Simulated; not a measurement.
## MgBr2 — quadrupolar parameters

The cell is an entry of the Crystallography Open Database (COD) whose atoms were relaxed with PBE, the cell held.

```yaml
crystal:
  lattice:
    - [3.81000, 0.00000, 0.00000]
    - [-1.90500, 3.29956, 0.00000]
    - [0.00000, 0.00000, 6.26000]
  atoms:
    - { symbol: Mg, position: [0.00000, 0.00000, 0.00000] }
    - { symbol: Br, position: [0.33333, 0.66667, 0.24132] }
    - { symbol: Br, position: [0.66667, 0.33333, 0.75868] }
```

Atoms are numbered from 1 in the order listed; like atoms form one site, named after its first atom.

All values are calculated (DFT, PBE, plane waves and PAW, scalar-relativistic, 420 eV cutoff, Γ-centred 8×8×5 k-points, Fermi–Dirac smearing 0.02 eV), not measured.

Conventions: |V_zz| ≥ |V_yy| ≥ |V_xx|, η = (V_xx − V_yy)/V_zz, C_Q = eQV_zz/h.

²⁵Mg: I = 5/2, Q = 199.4 mb; 79Br: I = 3/2, Q = 308.7 mb. Nuclear quadrupole moments: year-2017 set (Pyykkö).

Task: Give the quadrupolar parameters of the distinct sites.

Result: 

```
site  atoms (order as listed)     first shell  V_zz (10²¹ V/m²)     η  C_Q (MHz)
  Mg                        1  6 Br at 2.67 Å             0.096  0.00      0.462
  Br                     2, 3  3 Mg at 2.67 Å             -2.83  0.00      -21.1
```

An axis of threefold or higher order runs through Mg and Br, so V_zz lies along it and η is zero.

The relaxation (3 steps) took 8.5 s of wall time (7.7 s of CPU time) and 0.42 GiB at its peak, on 1 thread of Intel Xeon Platinum 8488C (Sapphire Rapids) (x86_64; 64 cores open to the job, memory cap 3.0 GiB, no GPU), a shared host with a load of 0.7 a core.
